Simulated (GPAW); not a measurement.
# NdAl (Pm-3m) in GPAW: convergence with k mesh

Aim: find how far k mesh must go before the results for NdAl settle, at LDA. This setting moves, with any that are tied to it; all else stays.

Program: GPAW 26.7.0. These are calculated values, not measurements. Logs are shortened: lines on timing, memory, paths and dates and some standing lists are left out, and cuts for length are marked. The log counts tension as positive stress, the text compression.

**1. The crystal as given**

It takes space group Pm-3m (No. 221, cubic). Conventional cell: a = 3.730 Å, b = 3.730 Å, c = 3.730 Å, α = 90.00°, β = 90.00°, γ = 90.00°. Nd (site symmetry m-3m) is surrounded by 8 Al at 3.23 Å. Al (site symmetry m-3m) is surrounded by 8 Nd at 3.23 Å.

**2. With k mesh 2 × 2 × 2**

run.py reads:

```python
from ase.dft.bandgap import bandgap
from ase.io import read, write
from ase.units import GPa
from gpaw import GPAW, PW

atoms = read('POSCAR')
atoms.set_initial_magnetic_moments([3.0, 0.0])

calc = GPAW(mode=PW(800),
            xc='LDA',
            kpts={'size': (2, 2, 2), 'gamma': True},
            occupations={'name': 'fermi-dirac', 'width': 0.05},
            nbands=21,
            convergence={'density': 1e-05, 'energy': 1e-05},
            maxiter=100,
            txt='gpaw.txt')
atoms.calc = calc
energy = atoms.get_potential_energy()
forces = atoms.get_forces()
stress = atoms.get_stress()
calc.write('gs.gpw')
write('result.traj', atoms)
print(f'Energy: {energy:.6f} eV')
print('Forces (eV/A):')
print(forces.round(4))
print('Stress (GPa):', (stress / GPa).round(3))
print('Moments:', calc.get_magnetic_moments().round(3))
print('Fermi level:', round(calc.get_fermi_level(), 4), 'eV')
print(f'Gap: {bandgap(calc)[0]:.4f} eV, direct: {bandgap(calc, direct=True)[0]:.4f} eV')
```

POSCAR reads:

```
NdAl
1.0
    3.7300000000      0.0000000000      0.0000000000
    0.0000000000      3.7300000000      0.0000000000
    0.0000000000      0.0000000000      3.7300000000
Nd Al
1 1
Direct
    0.5000000000      0.5000000000      0.5000000000
    0.0000000000      0.0000000000      0.0000000000
```

Potentials or basis: the program's PAW data sets (release 1.2.1) made for this functional, pw.

Started as:

```sh
$ OMP_NUM_THREADS=1 python run.py
```

Wall time 20 s (1 thread of Arm Neoverse V1, shared host); peak memory 0.18 GiB.

What came out:

```yaml
Free_energy: -10.8353 eV
Pressure: -2.6 GPa
Band_gap_on_the_k_mesh: none (metal or under the smearing width)
Net_moment: 3.51 μB per cell
Site_moments: Nd +3.21; Al -0.05 μB
```

**3. With k mesh 3 × 3 × 3**

Edit run.py of step 2 so:

```diff
@@ -10,3 +10,3 @@
             xc='LDA',
-            kpts={'size': (2, 2, 2), 'gamma': True},
+            kpts={'size': (3, 3, 3), 'gamma': True},
             occupations={'name': 'fermi-dirac', 'width': 0.05},
```

POSCAR is that of step 2.

Potentials or basis: the program's PAW data sets (release 1.2.1) made for this functional, pw.

Started as:

```sh
$ OMP_NUM_THREADS=1 python run.py
```

Run time: 20 s. Hardware: 1 thread of Arm Neoverse V1, shared host; peak memory 0.18 GiB.

Results:

```
Free energy            : -10.8582 eV
Pressure               : -4.2 GPa
Band gap on the k mesh : none (metal or under the smearing width)
Net moment             : 3.46 μB per cell
Site moments           : Nd +3.22; Al -0.01 μB
```

**4. With k mesh 4 × 4 × 4**

Edit run.py of step 3 so:

```diff
@@ -10,3 +10,3 @@
             xc='LDA',
-            kpts={'size': (3, 3, 3), 'gamma': True},
+            kpts={'size': (4, 4, 4), 'gamma': True},
             occupations={'name': 'fermi-dirac', 'width': 0.05},
```

POSCAR is that of step 3.

Started as:

```sh
$ OMP_NUM_THREADS=1 python run.py
```

Run time: 37 s. Hardware: 1 thread of Arm Neoverse V1, shared host; peak memory 0.2 GiB.

It converged, with:

```yaml
Free_energy: -10.7325 eV
Pressure: -4.4 GPa
Band_gap_on_the_k_mesh: none (metal or under the smearing width)
Net_moment: 3.61 μB per cell
Site_moments: Nd +3.23; Al +0.00 μB
```

**5. With k mesh 5 × 5 × 5**

Edit run.py of step 4 so:

```diff
@@ -10,3 +10,3 @@
             xc='LDA',
-            kpts={'size': (4, 4, 4), 'gamma': True},
+            kpts={'size': (5, 5, 5), 'gamma': True},
             occupations={'name': 'fermi-dirac', 'width': 0.05},
```

POSCAR is that of step 4.

Started as:

```sh
$ OMP_NUM_THREADS=1 python run.py
```

It took 35 s on 1 thread of Arm Neoverse V1, shared host; peak memory 0.2 GiB.

It converged, with:

```yaml
Free_energy: -10.7447 eV
Pressure: -4.6 GPa
Band_gap_on_the_k_mesh: none (metal or under the smearing width)
Net_moment: 3.46 μB per cell
Site_moments: Nd +3.20; Al -0.01 μB
```

**6. With k mesh 6 × 6 × 6**

Edit run.py of step 5 so:

```diff
@@ -10,3 +10,3 @@
             xc='LDA',
-            kpts={'size': (5, 5, 5), 'gamma': True},
+            kpts={'size': (6, 6, 6), 'gamma': True},
             occupations={'name': 'fermi-dirac', 'width': 0.05},
```

POSCAR is that of step 5.

Potentials or basis: the program's PAW data sets (release 1.2.1) made for this functional, pw.

Started as:

```sh
$ OMP_NUM_THREADS=1 python run.py
```

Wall time 64 s (1 thread of Arm Neoverse V1, shared host); peak memory 0.22 GiB.

The run converged. Its results:

```yaml
Free_energy: -10.7431 eV
Pressure: -4.7 GPa
Band_gap_on_the_k_mesh: none (metal or under the smearing width)
Net_moment: 3.43 μB per cell
Site_moments: Nd +3.19; Al -0.01 μB
```

**7. With k mesh 7 × 7 × 7**

Edit run.py of step 6 so:

```diff
@@ -10,3 +10,3 @@
             xc='LDA',
-            kpts={'size': (6, 6, 6), 'gamma': True},
+            kpts={'size': (7, 7, 7), 'gamma': True},
             occupations={'name': 'fermi-dirac', 'width': 0.05},
```

POSCAR is that of step 6.

Started as:

```sh
$ OMP_NUM_THREADS=1 python run.py
```

It took 62 s on 1 thread of Arm Neoverse V1, shared host; peak memory 0.22 GiB.

It converged, with:

```yaml
Free_energy: -10.7474 eV
Pressure: -4.6 GPa
Band_gap_on_the_k_mesh: none (metal or under the smearing width)
Net_moment: 3.47 μB per cell
Site_moments: Nd +3.20; Al -0.01 μB
```

**8. With k mesh 8 × 8 × 8**

Edit run.py of step 7 so:

```diff
@@ -10,3 +10,3 @@
             xc='LDA',
-            kpts={'size': (7, 7, 7), 'gamma': True},
+            kpts={'size': (8, 8, 8), 'gamma': True},
             occupations={'name': 'fermi-dirac', 'width': 0.05},
```

POSCAR is that of step 7.

Started as:

```sh
$ OMP_NUM_THREADS=1 python run.py
```

Wall time 1.8 min (1 thread of Arm Neoverse V1, shared host); peak memory 0.26 GiB.

It converged, with:

* Free energy: -10.7474 eV
* Pressure: -4.4 GPa
* Band gap on the k mesh: none (metal or under the smearing width)
* Net moment: 3.51 μB per cell
* Site moments: Nd +3.21; Al -0.01 μB

**9. With k mesh 10 × 10 × 10**

Edit run.py of step 8 so:

```diff
@@ -10,3 +10,3 @@
             xc='LDA',
-            kpts={'size': (8, 8, 8), 'gamma': True},
+            kpts={'size': (10, 10, 10), 'gamma': True},
             occupations={'name': 'fermi-dirac', 'width': 0.05},
```

POSCAR is that of step 8.

Potentials or basis: the program's PAW data sets (release 1.2.1) made for this functional, pw.

Started as:

```sh
$ OMP_NUM_THREADS=1 python run.py
```

gpaw.txt:

```text
__  _  _
 | _ |_)|_||  |
 |__||  | ||/\| - 26.7.0

Input parameters:
  mode=PW(ecut=800.0),
  convergence={'density': 1e-05, 'energy': 1e-05},
  kpts=MonkhorstPack(size=(10, 10, 10), gamma=True),
  maxiter=100,
  nbands=21,
  occupations=Occupations(name='fermi-dirac', width=0.05),
  xc=XC(name='LDA')

Diagonalizing LCAO Hamiltonian
Converting LCAO to pw mode
   .--------.
  /|        |
 * |        |
 | |   Nd   |
 | |        |
 | .--------.
 |/        /
 Al-------*

Atoms  # Å, Bohr magnetons
|   | symbol |        x |        y |        z |    initial magnetic moments |
|---|--------|----------|----------|----------|-----------------------------|
| 0 |     Nd | 1.865000 | 1.865000 | 1.865000 | ( 0.0000,  0.0000,  3.0000) |
| 1 |     Al | 0.000000 | 0.000000 | 0.000000 | ( 0.0000,  0.0000,  0.0000) |

Unit cell  # Å
| periodic |        x |        y |        z |  lengths |    angles |
|----------|----------|----------|----------|----------|-----------|
|      yes | 3.730000 | 0.000000 | 0.000000 | 3.730000 | 90.000000 |
|      yes | 0.000000 | 3.730000 | 0.000000 | 3.730000 | 90.000000 |
|      yes | 0.000000 | 0.000000 | 3.730000 | 3.730000 | 90.000000 |

Number of symmetries: 48
Symmetry operations  # r_c * U_cc + t_c -> r_c
|    | kind |            matrix            |
|----|------|------------------------------|
|  0 |  E   |  1, 0, 0,  0, 1, 0,  0, 0, 1 |
|  1 |  σ   |  1, 0, 0,  0, 1, 0,  0, 0,-1 |
|  2 |  σ   |  1, 0, 0,  0, 0, 1,  0, 1, 0 |
|  3 |  C4  |  1, 0, 0,  0, 0, 1,  0,-1, 0 |
|  4 |  C4  |  1, 0, 0,  0, 0,-1,  0, 1, 0 |
|  5 |  σ   |  1, 0, 0,  0, 0,-1,  0,-1, 0 |
|  6 |  σ   |  1, 0, 0,  0,-1, 0,  0, 0, 1 |
|  7 |  C2  |  1, 0, 0,  0,-1, 0,  0, 0,-1 |
|  8 |  σ   |  0, 1, 0,  1, 0, 0,  0, 0, 1 |
|  9 |  C2  |  0, 1, 0,  1, 0, 0,  0, 0,-1 |
| 10 |  C3  |  0, 1, 0,  0, 0, 1,  1, 0, 0 |
| 11 |  S6  |  0, 1, 0,  0, 0, 1, -1, 0, 0 |
| 12 |  S6  |  0, 1, 0,  0, 0,-1,  1, 0, 0 |
| 13 |  C3  |  0, 1, 0,  0, 0,-1, -1, 0, 0 |
| 14 |  C4  |  0, 1, 0, -1, 0, 0,  0, 0, 1 |
| 15 |  S4  |  0, 1, 0, -1, 0, 0,  0, 0,-1 |
| 16 |  C3  |  0, 0, 1,  1, 0, 0,  0, 1, 0 |
| 17 |  S6  |  0, 0, 1,  1, 0, 0,  0,-1, 0 |
| 18 |  σ   |  0, 0, 1,  0, 1, 0,  1, 0, 0 |
| 19 |  C4  |  0, 0, 1,  0, 1, 0, -1, 0, 0 |
| 20 |  C2  |  0, 0, 1,  0,-1, 0,  1, 0, 0 |
| 21 |  S4  |  0, 0, 1,  0,-1, 0, -1, 0, 0 |
| 22 |  S6  |  0, 0, 1, -1, 0, 0,  0, 1, 0 |
| 23 |  C3  |  0, 0, 1, -1, 0, 0,  0,-1, 0 |
| 24 |  S6  |  0, 0,-1,  1, 0, 0,  0, 1, 0 |
| 25 |  C3  |  0, 0,-1,  1, 0, 0,  0,-1, 0 |
| 26 |  C4  |  0, 0,-1,  0, 1, 0,  1, 0, 0 |
| 27 |  σ   |  0, 0,-1,  0, 1, 0, -1, 0, 0 |
| 28 |  S4  |  0, 0,-1,  0,-1, 0,  1, 0, 0 |
| 29 |  C2  |  0, 0,-1,  0,-1, 0, -1, 0, 0 |
| 30 |  C3  |  0, 0,-1, -1, 0, 0,  0, 1, 0 |
| 31 |  S6  |  0, 0,-1, -1, 0, 0,  0,-1, 0 |
| 32 |  C4  |  0,-1, 0,  1, 0, 0,  0, 0, 1 |
| 33 |  S4  |  0,-1, 0,  1, 0, 0,  0, 0,-1 |
| 34 |  S6  |  0,-1, 0,  0, 0, 1,  1, 0, 0 |
| 35 |  C3  |  0,-1, 0,  0, 0, 1, -1, 0, 0 |
| 36 |  C3  |  0,-1, 0,  0, 0,-1,  1, 0, 0 |
| 37 |  S6  |  0,-1, 0,  0, 0,-1, -1, 0, 0 |
| 38 |  σ   |  0,-1, 0, -1, 0, 0,  0, 0, 1 |
| 39 |  C2  |  0,-1, 0, -1, 0, 0,  0, 0,-1 |
| 40 |  σ   | -1, 0, 0,  0, 1, 0,  0, 0, 1 |
| 41 |  C2  | -1, 0, 0,  0, 1, 0,  0, 0,-1 |
| 42 |  C2  | -1, 0, 0,  0, 0, 1,  0, 1, 0 |
| 43 |  S4  | -1, 0, 0,  0, 0, 1,  0,-1, 0 |
| 44 |  S4  | -1, 0, 0,  0, 0,-1,  0, 1, 0 |
| 45 |  C2  | -1, 0, 0,  0, 0,-1,  0,-1, 0 |
| 46 |  C2  | -1, 0, 0,  0,-1, 0,  0, 0, 1 |
| 47 |  i   | -1, 0, 0,  0,-1, 0,  0, 0,-1 |

BZ-sampling:
  Number of BZ points: 1000
  Number of IBZ points: 56

  Monkhorst-Pack size: [10, 10, 10]
  Monkhorst-Pack shift: [0.05, 0.05, 0.05]

K-points  # in reciprocal-cell coordinates
|     |                                coordinates |     weight |
|-----|--------------------------------------------|------------|
|   0 | (  0.00000000,   0.00000000,   0.00000000) | 0.00100000 |
|   1 | (  0.10000000,   0.00000000,   0.00000000) | 0.00600000 |
|   2 | (  0.10000000,   0.10000000,   0.00000000) | 0.01200000 |
|   3 | (  0.10000000,   0.10000000,   0.10000000) | 0.00800000 |
|   4 | (  0.20000000,   0.00000000,   0.00000000) | 0.00600000 |
|   5 | (  0.20000000,   0.10000000,   0.00000000) | 0.02400000 |
|   6 | (  0.20000000,   0.10000000,   0.10000000) | 0.02400000 |
|   7 | (  0.20000000,   0.20000000,   0.00000000) | 0.01200000 |
|   8 | (  0.20000000,   0.20000000,   0.10000000) | 0.02400000 |
|   9 | (  0.20000000,   0.20000000,   0.20000000) | 0.00800000 |
| ... |                                            |            |
|  55 | (  0.50000000,   0.50000000,   0.50000000) | 0.00100000 |

Plane wave coefficients: 2685
Cutoff: 800.0 eV

Spin-components: 2 (collinear spins)
Bands:           21
Projectors:      13
Spin-degeneracy: 1
Datatype:        complex128

Parallelization:
  kpt:    1
  domain: 1
  band:   1

Density:
  Valence electrons: 17.0
  Components: 2
  Grid points: [25 25 25]
  Charge: 0.0  # |e|

Potential:
  Grid points: [25 25 25]

species:
  Nd:
    name:    Neodymium
    Z:       60.0
    valence: 14
    core:    46
    charge:  0.0  # [|e|]
    compensation charges:
      type: gauss
      rc: 0.35  # [Å]
      lmax: 2
    cutoffs:
      filter: 1.17  # [Å]
      core: 2.06  # [Å]
    projectors
    | kind |    occ | energy [eV] | rcut [Å] |
    |------|--------|-------------|----------|
    |   5s |  2.000 |     -40.577 |    1.164 |
    |   6s |  2.000 |      -3.635 |    1.164 |
    |   5p |  6.000 |     -22.165 |    1.164 |
    |   6p |  0.000 |      -1.278 |    1.164 |
    |   5d |  0.000 |      -2.056 |    1.164 |
    |   4f |  4.000 |      -1.935 |    1.164 |
    |    d |        |      25.155 |    1.164 |
    |    f |        |      25.276 |    1.164 |

    Using partial waves for Nd as LCAO basis

  Al:
    name:    Aluminium
    Z:       13.0
    valence: 3
    core:    10
    charge:  0.0  # [|e|]
    compensation charges:
      type: gauss
      rc: 0.34  # [Å]
      lmax: 2
    cutoffs:
      filter: 1.91  # [Å]
      core: 2.36  # [Å]
    projectors
    | kind |    occ | energy [eV] | rcut [Å] |
    |------|--------|-------------|----------|
    |   3s |  2.000 |      -7.830 |    1.085 |
    |   3p |  1.000 |      -2.783 |    1.085 |
    |    s |        |      19.382 |    1.085 |
    |    p |        |      24.428 |    1.085 |
    |    d |        |       0.000 |    1.085 |

    Using partial waves for Al as LCAO basis

Reference energy: -268271.924382  # eV

eigensolver:
  PPCG
  Converge bands: occupied
  niter=2

density mixing:
  MSR1-Mixer
  Pratt-step length: 0.05
  Maximum mixing coefficient: 0.75
  Old densities: 10
  SVD Regularization: 0.005
  Good broyden scale: 1.0
  Trust region scale: 1.0
  Backstep threshold: 4.0
  History deletion threshold: 6.0
  Fourier metric: weight=20.0, sigma=0.015

occupation numbers:
  Fermi-Dirac:
    width: 0.0500  # eV

poisson solver:
  ecut: 6400.0  # eV

xc functional:
  name: None

convergence criteria:
- Maximum integral of absolute [dens]ity change: 1e-05 electrons / valence electron
- Maximum [total energy] change in last 3 cyles: 1e-05 eV / valence electron
- Maximum integral of absolute [eigenst]ate change: 4e-08 eV^2 / valence electron
maximum number of iterations: 100

SCF iterations
|iter     | |      energy | eigst |  dens |  magmom |
|---------|-|-------------|-------|-------|---------|
|iter:   1| |  -23.637720 | -0.16 |       |  +3.0090|
|iter:   2| |  -14.350081 | -1.17 | -0.26 |  +2.8750|
|iter:   3| |  -51.213579 | +0.74 | -0.35 |  +2.2629|
|iter:   4| |  -14.260200 | -0.16 | -0.04 |  +2.4453|
|iter:   5| |  -10.600025 | -0.72 | -0.24 |  +2.6861|
|iter:   6| |  -10.728799 | -2.38 | -1.14 |  +2.6960|
|iter:   7| |  -10.722397 | -4.30 | -0.82 |  +2.7138|
|iter:   8| |  -10.655872 | -3.59 | -0.84 |  +2.7107|
|iter:   9| |  -10.601760 | -2.73 | -0.92 |  +2.7821|
|iter:  10| |  -10.625803 | -3.85 | -1.23 |  +2.9434|
|iter:  11| |  -10.699470 | -2.63 | -1.38 |  +3.0634|
|iter:  12| |  -10.693470 | -4.59 | -1.02 |  +3.1010|
|iter:  13| |  -10.959972 | -1.70 | -1.06 |  +3.3270|
|iter:  14| |  -10.669262 | -2.07 | -0.91 |  +3.3987|
|iter:  15| |  -10.666581 | -3.31 | -1.93 |  +3.4561|
|iter:  16| |  -10.663994 | -4.02 | -1.71 |  +3.4722|
|iter:  17| |  -10.663963 | -4.69 | -2.23 |  +3.4736|
|iter:  18| |  -10.663987c| -6.32 | -3.00 |  +3.4694|
|iter:  19| |  -10.664040c| -6.61 | -3.17 |  +3.4627|
|iter:  20| |  -10.664046c| -7.65c| -3.60 |  +3.4607|
|iter:  21| |  -10.664043c| -7.57c| -3.71 |  +3.4588|
|iter:  22| |  -10.664042c| -8.90c| -5.15c|  +3.4588|

Converged in 22 steps
Energy contributions relative to reference atoms: (reference = -268271.924382)

Energy contributions:
  Kinetic:         -37.263134
  Coulomb:          32.120065
  Zero:              1.574642
  External:          0.000000
  Xc:               -7.012715
  Entropy:          -0.165799
  Spinorbit:         0.000000
  ----------------------------
  Free energy:     -10.746941
  Extrapolated:    -10.664042

dipole moment: (-6.459051, -6.459051, -6.459051)  # |e|*Ang

Total magnetic moment: (0.000000, 0.000000, 3.458843)

Local magnetic moments
|        x |        y |         z |
|----------|----------|-----------|
| 0.000000 | 0.000000 |  3.198136 |  # Nd   0
| 0.000000 | 0.000000 | -0.011535 |  # Al   1

Fermi level: 7.854
Eigenvalues  # (at kpt = [0.000, 0.000, 0.000])
| band index |      eig [eV] | occ [0-1] |      eig [eV] | occ [0-1] |
|------------|---------------|-----------|---------------|-----------|
|          0 |       -29.341 |     1.000 |       -27.868 |     1.000 |
|        ... |               |           |               |           |
|          2 |       -10.272 |     1.000 |        -9.119 |     1.000 |
|          3 |       -10.272 |     1.000 |        -9.119 |     1.000 |
|          4 |         1.033 |     1.000 |         1.168 |     1.000 |
|          5 |         7.258 |     1.000 |         7.648 |     0.984 |
|          6 |         7.258 |     1.000 |         7.648 |     0.984 |
|          7 |         7.783 |     0.806 |         9.639 |     0.000 |
[... 8 lines left out ...]
|         16 |        11.614 |     0.000 |        12.066 |     0.000 |
|         17 |        12.123 |     0.000 |        12.691 |     0.000 |
|        ... |               |           |               |           |
|         20 |        15.545 |     0.000 |        15.825 |     0.000 |

No gap
No difference between direct/indirect transitions

Forces  # eV/Ang
|        x |        y |        z |
|----------|----------|----------|
| -0.00000 | -0.00000 | -0.00000 |  # Nd   0
|  0.00000 |  0.00000 |  0.00000 |  # Al   1

Stress tensor  # eV/Ang^3
|        x |        y |        z |
|----------|----------|----------|
| 0.028208 | 0.000000 | 0.000000 |
| 0.000000 | 0.028208 | 0.000000 |
| 0.000000 | 0.000000 | 0.028208 |

# Writing to gs.gpw (mode='')
```

Wall time 3.1 min (1 thread of Arm Neoverse V1, shared host); peak memory 0.31 GiB.

What came out:

```
Free energy            : -10.7469 eV
Pressure               : -4.5 GPa
Band gap on the k mesh : none (metal or under the smearing width)
Net moment             : 3.46 μB per cell
Site moments           : Nd +3.20; Al -0.01 μB
```

**10. The series at a glance**

| k mesh | energy less the tightest run, at zero smearing (meV/atom) | pressure (GPa) | largest site moment (μB) | SCF cycles | CPU time (s) | peak memory (GiB) |
| --- | --- | --- | --- | --- | --- | --- |
| 2 × 2 × 2 | -50.16 | -2.55 | 3.21 | 21 | 20 | 0.18 |
| 3 × 3 × 3 | -56.85 | -4.24 | 3.22 | 21 | 20 | 0.18 |
| 4 × 4 × 4 | 7.79 | -4.40 | 3.23 | 21 | 37 | 0.2 |
| 5 × 5 × 5 | 0.57 | -4.56 | 3.20 | 20 | 35 | 0.2 |
| 6 × 6 × 6 | 1.46 | -4.70 | 3.19 | 21 | 64 | 0.22 |
| 7 × 7 × 7 | 0.17 | -4.59 | 3.20 | 20 | 62 | 0.22 |
| 8 × 8 × 8 | -0.34 | -4.41 | 3.21 | 21 | 110 | 0.26 |
| 10 × 10 × 10 | 0.00 | -4.52 | 3.20 | 22 | 190 | 0.31 |

Against the tightest run, the energy stays within 1 meV/atom from 7 × 7 × 7 on; the largest site moment stays within 0.02 μB from 5 × 5 × 5 on. Not settled before the last step: the pressure (to 0.1 GPa). Meshes of other sizes hit other points, so gaps and Fermi surfaces needn't settle smoothly. The tightest run that finished is the yardstick and may itself not be fully converged.

Caveats: one-centre terms of the f shell are cut off; the magnetic or orbital state may not be the lowest; spin-orbit coupling is left out, which moves the levels of the heavy elements; without U or exact exchange the f levels are misplaced, which can close gaps and shift moments and volumes.
